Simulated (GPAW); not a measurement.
# CeO (Fm-3m) in GPAW: convergence with convergence criteria

Aim: find how far convergence criteria must go before the results for CeO settle, at LDA. This setting moves, with any that are tied to it; all else stays.

Everything below comes from runs of GPAW 26.7.0. Logs are shortened: lines on timing, memory, paths and dates and some standing lists are left out, and cuts for length are marked. The log counts tension as positive stress, the text compression.

## (1) Starting point

The structure is cubic, space group Fm-3m (No. 225). Conventional cell: a = 4.966 Å, b = 4.966 Å, c = 4.966 Å, α = 90.00°, β = 90.00°, γ = 90.00°. Around Ce (site symmetry m-3m) lie 6 O at 2.48 Å. O (site symmetry m-3m) is surrounded by 6 Ce at 2.48 Å.

The cell comes from a database or a generator and needn't be the stable form of this composition.

## (2) With convergence criteria density=0.001 energy=0.01 eigenstates=0.0001

File run.py:

```python
from ase.dft.bandgap import bandgap
from ase.io import read, write
from ase.units import GPa
from gpaw import GPAW, PW

atoms = read('CeO.xyz')
atoms.set_initial_magnetic_moments([1.0, 0.0])

calc = GPAW(mode=PW(800),
            xc='LDA',
            kpts={'size': (7, 7, 7), 'gamma': True},
            occupations={'name': 'fermi-dirac', 'width': 0.05},
            nbands=22,
            convergence={'density': 0.001, 'energy': 0.01, 'eigenstates': 0.0001},
            maxiter=100,
            txt='gpaw.txt')
atoms.calc = calc
energy = atoms.get_potential_energy()
forces = atoms.get_forces()
stress = atoms.get_stress()
calc.write('gs.gpw')
write('result.traj', atoms)
print(f'Energy: {energy:.6f} eV')
print('Forces (eV/A):')
print(forces.round(4))
print('Stress (GPa):', (stress / GPa).round(3))
print('Moments:', calc.get_magnetic_moments().round(3))
print('Fermi level:', round(calc.get_fermi_level(), 4), 'eV')
print(f'Gap: {bandgap(calc)[0]:.4f} eV, direct: {bandgap(calc, direct=True)[0]:.4f} eV')
```

File CeO.xyz:

```xyz
2
Lattice="0.0000000000 2.4831414422 2.4831414422 2.4831414422 0.0000000000 2.4831414422 2.4831414422 2.4831414422 0.0000000000" Properties=species:S:1:pos:R:3 pbc="T T T"
Ce     0.0000000000      0.0000000000      0.0000000000
O      2.4831414422      2.4831414422      2.4831414422
```

Potentials or basis: the program's PAW data sets (release 1.2.1) made for this functional, pw.

Started as:

```console
$ OMP_NUM_THREADS=1 python run.py
```

gpaw.txt:

```text
__  _  _
 | _ |_)|_||  |
 |__||  | ||/\| - 26.7.0

Input parameters:
  mode=PW(ecut=800.0),
  convergence={'density': 0.001, 'energy': 0.01, 'eigenstates': 0.0001},
  kpts=MonkhorstPack(size=(7, 7, 7), gamma=True),
  maxiter=100,
  nbands=22,
  occupations=Occupations(name='fermi-dirac', width=0.05),
  xc=XC(name='LDA')

Diagonalizing LCAO Hamiltonian
Converting LCAO to pw mode

               O

       Ce

Atoms  # Å, Bohr magnetons
|   | symbol |        x |        y |        z |    initial magnetic moments |
|---|--------|----------|----------|----------|-----------------------------|
| 0 |     Ce | 0.000000 | 0.000000 | 0.000000 | ( 0.0000,  0.0000,  1.0000) |
| 1 |      O | 2.483141 | 2.483141 | 2.483141 | ( 0.0000,  0.0000,  0.0000) |

Unit cell  # Å
| periodic |        x |        y |        z |  lengths |    angles |
|----------|----------|----------|----------|----------|-----------|
|      yes | 0.000000 | 2.483141 | 2.483141 | 3.511692 | 60.000000 |
|      yes | 2.483141 | 0.000000 | 2.483141 | 3.511692 | 60.000000 |
|      yes | 2.483141 | 2.483141 | 0.000000 | 3.511692 | 60.000000 |

Number of symmetries: 48
Symmetry operations  # r_c * U_cc + t_c -> r_c
|    | kind |            matrix            |
|----|------|------------------------------|
|  0 |  σ   |  1, 0, 0,  1, 0,-1,  1,-1, 0 |
|  1 |  C2  |  1, 0, 0,  1,-1, 0,  1, 0,-1 |
|  2 |  E   |  1, 0, 0,  0, 1, 0,  0, 0, 1 |
|  3 |  σ   |  1, 0, 0,  0, 0, 1,  0, 1, 0 |
|  4 |  C4  |  1, 0,-1,  1, 0, 0,  1,-1, 0 |
|  5 |  S6  |  1, 0,-1,  1,-1, 0,  1, 0, 0 |
|  6 |  σ   |  1, 0,-1,  0, 1,-1,  0, 0,-1 |
|  7 |  C3  |  1, 0,-1,  0, 0,-1,  0, 1,-1 |
|  8 |  S6  |  1,-1, 0,  1, 0, 0,  1, 0,-1 |
|  9 |  C4  |  1,-1, 0,  1, 0,-1,  1, 0, 0 |
| 10 |  C3  |  1,-1, 0,  0,-1, 1,  0,-1, 0 |
| 11 |  σ   |  1,-1, 0,  0,-1, 0,  0,-1, 1 |
| 12 |  σ   |  0, 1, 0,  1, 0, 0,  0, 0, 1 |
| 13 |  C4  |  0, 1, 0,  0, 1,-1, -1, 1, 0 |
| 14 |  C3  |  0, 1, 0,  0, 0, 1,  1, 0, 0 |
| 15 |  S6  |  0, 1, 0, -1, 1, 0,  0, 1,-1 |
| 16 |  C2  |  0, 1,-1,  1, 0,-1,  0, 0,-1 |
| 17 |  σ   |  0, 1,-1,  0, 1, 0, -1, 1, 0 |
| 18 |  S4  |  0, 1,-1,  0, 0,-1,  1, 0,-1 |
| 19 |  C4  |  0, 1,-1, -1, 1, 0,  0, 1, 0 |
| 20 |  C3  |  0, 0, 1,  1, 0, 0,  0, 1, 0 |
| 21 |  σ   |  0, 0, 1,  0, 1, 0,  1, 0, 0 |
| 22 |  S6  |  0, 0, 1,  0,-1, 1, -1, 0, 1 |
| 23 |  C4  |  0, 0, 1, -1, 0, 1,  0,-1, 1 |
| 24 |  S4  |  0, 0,-1,  1, 0,-1,  0, 1,-1 |
| 25 |  C3  |  0, 0,-1,  0, 1,-1,  1, 0,-1 |
| 26 |  C2  |  0, 0,-1,  0,-1, 0, -1, 0, 0 |
| 27 |  S6  |  0, 0,-1, -1, 0, 0,  0,-1, 0 |
| 28 |  S4  |  0,-1, 1,  1,-1, 0,  0,-1, 0 |
| 29 |  C4  |  0,-1, 1,  0, 0, 1, -1, 0, 1 |
| 30 |  C2  |  0,-1, 1,  0,-1, 0,  1,-1, 0 |
| 31 |  σ   |  0,-1, 1, -1, 0, 1,  0, 0, 1 |
| 32 |  C3  |  0,-1, 0,  1,-1, 0,  0,-1, 1 |
| 33 |  S6  |  0,-1, 0,  0, 0,-1, -1, 0, 0 |
| 34 |  S4  |  0,-1, 0,  0,-1, 1,  1,-1, 0 |
| 35 |  C2  |  0,-1, 0, -1, 0, 0,  0, 0,-1 |
| 36 |  C2  | -1, 1, 0,  0, 1, 0,  0, 1,-1 |
| 37 |  S6  | -1, 1, 0,  0, 1,-1,  0, 1, 0 |
| 38 |  S4  | -1, 1, 0, -1, 0, 1, -1, 0, 0 |
| 39 |  C3  | -1, 1, 0, -1, 0, 0, -1, 0, 1 |
| 40 |  S6  | -1, 0, 1,  0, 0, 1,  0,-1, 1 |
| 41 |  C2  | -1, 0, 1,  0,-1, 1,  0, 0, 1 |
| 42 |  C3  | -1, 0, 1, -1, 1, 0, -1, 0, 0 |
| 43 |  S4  | -1, 0, 1, -1, 0, 0, -1, 1, 0 |
| 44 |  C2  | -1, 0, 0,  0, 0,-1,  0,-1, 0 |
| 45 |  i   | -1, 0, 0,  0,-1, 0,  0, 0,-1 |
| 46 |  σ   | -1, 0, 0, -1, 1, 0, -1, 0, 1 |
[... 81 lines left out ...]
    charge:  0.0  # [|e|]
    compensation charges:
      type: gauss
      rc: 0.21  # [Å]
      lmax: 2
    cutoffs:
      filter: 1.17  # [Å]
      core: 0.83  # [Å]
    projectors
    | kind |    occ | energy [eV] | rcut [Å] |
    |------|--------|-------------|----------|
    |   2s |  2.000 |     -23.752 |    0.688 |
    |   2p |  4.000 |      -9.195 |    0.598 |
    |    s |        |       3.459 |    0.688 |
    |    p |        |      18.016 |    0.598 |
    |    d |        |       0.000 |    0.619 |

    Using partial waves for O as LCAO basis

Reference energy: -242953.459994  # eV

eigensolver:
  PPCG
  Converge bands: occupied
  niter=2

density mixing:
  MSR1-Mixer
  Pratt-step length: 0.05
  Maximum mixing coefficient: 0.75
  Old densities: 10
  SVD Regularization: 0.005
  Good broyden scale: 1.0
  Trust region scale: 1.0
  Backstep threshold: 4.0
  History deletion threshold: 6.0
  Fourier metric: weight=20.0, sigma=0.015

occupation numbers:
  Fermi-Dirac:
    width: 0.0500  # eV

poisson solver:
  ecut: 6400.0  # eV

xc functional:
  name: None

convergence criteria:
- Maximum integral of absolute [dens]ity change: 0.001 electrons / valence electron
- Maximum [total energy] change in last 3 cyles: 0.01 eV / valence electron
- Maximum integral of absolute [eigenst]ate change: 0.0001 eV^2 / valence electron
maximum number of iterations: 100

SCF iterations
|iter     | |      energy | eigst |  dens |  magmom |
|---------|-|-------------|-------|-------|---------|
|iter:   1| |  -21.344882 | -0.55 |       |  +0.9961|
|iter:   2| |  -20.158739 | -1.94 | -0.58 |  +1.0450|
|iter:   3| |  -18.553218 | -0.80 | -0.67 |  +1.2532|
|iter:   4| |  -18.519170 | -2.46 | -1.07 |  +0.9842|
|iter:   5| |  -18.606122c| -2.24 | -1.31 |  +0.5515|
|iter:   6| |  -18.570204c| -2.47 | -1.45 |  +0.1748|
|iter:   7| |  -18.570818c| -3.90 | -2.09 |  +0.1791|
|iter:   8| |  -18.570999c| -4.70c| -2.30 |  +0.1173|
|iter:   9| |  -18.571251c| -4.29c| -2.75 |  +0.0384|
|iter:  10| |  -18.571303c| -4.27c| -2.93 |  -0.0251|
|iter:  11| |  -18.571380c| -4.98c| -3.13c|  -0.0223|

Converged in 11 steps
Energy contributions relative to reference atoms: (reference = -242953.459994)

Energy contributions:
  Kinetic:           2.313245
  Coulomb:          -2.983860
  Zero:              0.335609
  External:          0.000000
  Xc:              -18.222975
  Entropy:          -0.026798
  Spinorbit:         0.000000
  ----------------------------
  Free energy:     -18.584779
  Extrapolated:    -18.571380

dipole moment: (-31.610204, -31.610204, -31.610204)  # |e|*Ang

Total magnetic moment: (0.000000, 0.000000, -0.022312)

Local magnetic moments
|        x |        y |         z |
|----------|----------|-----------|
| 0.000000 | 0.000000 | -0.020133 |  # Ce   0
| 0.000000 | 0.000000 |  0.001417 |  # O    1

Fermi level: 13.782
Eigenvalues  # (at kpt = [0.000, 0.000, 0.000])
| band index |      eig [eV] | occ [0-1] |      eig [eV] | occ [0-1] |
|------------|---------------|-----------|---------------|-----------|
|          0 |       -21.212 |     1.000 |       -21.222 |     1.000 |
|          1 |        -5.313 |     1.000 |        -5.311 |     1.000 |
|          2 |        -2.917 |     1.000 |        -2.925 |     1.000 |
|          3 |        -2.917 |     1.000 |        -2.925 |     1.000 |
|          4 |        -2.917 |     1.000 |        -2.925 |     1.000 |
|          5 |         8.995 |     1.000 |         8.996 |     1.000 |
[... 9 lines left out ...]
|         15 |        14.938 |     0.000 |        14.926 |     0.000 |
|         16 |        14.938 |     0.000 |        14.926 |     0.000 |
|        ... |               |           |               |           |
|         21 |        23.525 |     0.000 |        23.518 |     0.000 |

No gap
No difference between direct/indirect transitions

Forces  # eV/Ang
|        x |       y |        z |
|----------|---------|----------|
|  0.00000 | 0.00000 |  0.00000 |  # Ce   0
| -0.00000 | 0.00000 | -0.00000 |  # O    1

Stress tensor  # eV/Ang^3
|        x |         y |         z |
|----------|-----------|-----------|
| 0.047343 |  0.000000 |  0.000000 |
| 0.000000 |  0.047343 | -0.000000 |
| 0.000000 | -0.000000 |  0.047343 |

# Writing to gs.gpw (mode='')
```

It took 30 s on 1 thread of Arm Neoverse V2, shared host; peak memory 0.2 GiB.

What came out:

```
Free energy            : -18.5848 eV
Pressure               : -7.6 GPa
Band gap on the k mesh : none (metal or under the smearing width)
Net moment             : -0.02 μB per cell
Site moments           : Ce -0.02; O +0.00 μB
```

## (3) With convergence criteria default

run.py: that of step 2 with these lines changed.

```diff
@@ -13,3 +13,2 @@
             nbands=22,
-            convergence={'density': 0.001, 'energy': 0.01, 'eigenstates': 0.0001},
             maxiter=100,
```

CeO.xyz is that of step 2.

Potentials or basis: the program's PAW data sets (release 1.2.1) made for this functional, pw.

Started as:

```console
$ OMP_NUM_THREADS=1 python run.py
```

Wall time 41 s (1 thread of Arm Neoverse V2, shared host); peak memory 0.2 GiB.

Results (log left out):

```
Free energy            : -18.5848 eV
Pressure               : -7.6 GPa
Band gap on the k mesh : none (metal or under the smearing width)
Net moment             : 0.00 μB per cell
```

## (4) With convergence criteria density=1e-05 energy=1e-05

run.py: that of step 3 with these lines changed.

```diff
@@ -13,2 +13,3 @@
             nbands=22,
+            convergence={'density': 1e-05, 'energy': 1e-05},
             maxiter=100,
```

CeO.xyz is that of step 3.

Started as:

```console
$ OMP_NUM_THREADS=1 python run.py
```

It took 42 s on 1 thread of Arm Neoverse V2, shared host; peak memory 0.2 GiB.

The run converged. Its results:

- Free energy: -18.5848 eV
- Pressure: -7.6 GPa
- Band gap on the k mesh: none (metal or under the smearing width)
- Net moment: 0.00 μB per cell

## (5) With convergence criteria density=1e-05 forces=0.0001

run.py: that of step 4 with these lines changed.

```diff
@@ -13,3 +13,3 @@
             nbands=22,
-            convergence={'density': 1e-05, 'energy': 1e-05},
+            convergence={'density': 1e-05, 'forces': 0.0001},
             maxiter=100,
```

CeO.xyz is that of step 4.

Started as:

```console
$ OMP_NUM_THREADS=1 python run.py
```

It took 42 s on 1 thread of Arm Neoverse V2, shared host; peak memory 0.2 GiB.

Results (log left out):

```yaml
Free_energy: -18.5848 eV
Pressure: -7.6 GPa
Band_gap_on_the_k_mesh: none (metal or under the smearing width)
Net_moment: 0.00 μB per cell
```

## (6) With convergence criteria density=1e-06 energy=1e-06 eigenstates=1e-10

run.py: that of step 5 with these lines changed.

```diff
@@ -13,3 +13,3 @@
             nbands=22,
-            convergence={'density': 1e-05, 'forces': 0.0001},
+            convergence={'density': 1e-06, 'energy': 1e-06, 'eigenstates': 1e-10},
             maxiter=100,
```

CeO.xyz is that of step 5.

Potentials or basis: the program's PAW data sets (release 1.2.1) made for this functional, pw.

Started as:

```console
$ OMP_NUM_THREADS=1 python run.py
```

Run time: 46 s. Hardware: 1 thread of Arm Neoverse V2, shared host; peak memory 0.2 GiB.

Results (log left out):

| Quantity | Value |
| --- | --- |
| Free energy | -18.5848 eV |
| Pressure | -7.6 GPa |
| Band gap on the k mesh | none (metal or under the smearing width) |
| Net moment | 0.00 μB per cell |

## (7) The series at a glance

```tsv
convergence criteria	energy less the tightest run, at zero smearing (meV/atom)	pressure (GPa)	largest site moment (μB)	SCF cycles	CPU time (s)	peak memory (GiB)
density=0.001 energy=0.01 eigenstates=0.0001	-0.01	-7.59	0.02	11	30	0.2
default	0.00	-7.64	0.00	14	41	0.2
density=1e-05 energy=1e-05	0.00	-7.64	0.00	15	42	0.2
density=1e-05 forces=0.0001	0.00	-7.64	0.00	16	42	0.2
density=1e-06 energy=1e-06 eigenstates=1e-10	0.00	-7.64	0.00	17	46	0.2
```

Against the tightest run, the energy stays within 1 meV/atom from density=0.001 energy=0.01 eigenstates=0.0001 on; the pressure stays within 0.1 GPa from density=0.001 energy=0.01 eigenstates=0.0001 on; the largest site moment stays within 0.02 μB from default on. The tightest run that finished is the yardstick and may itself not be fully converged.

Caveats: one-centre terms of the f shell are cut off; the magnetic or orbital state may not be the lowest; spin-orbit coupling is left out, which moves the levels of the heavy elements; without U or exact exchange the f levels are misplaced, which can close gaps and shift moments and volumes.
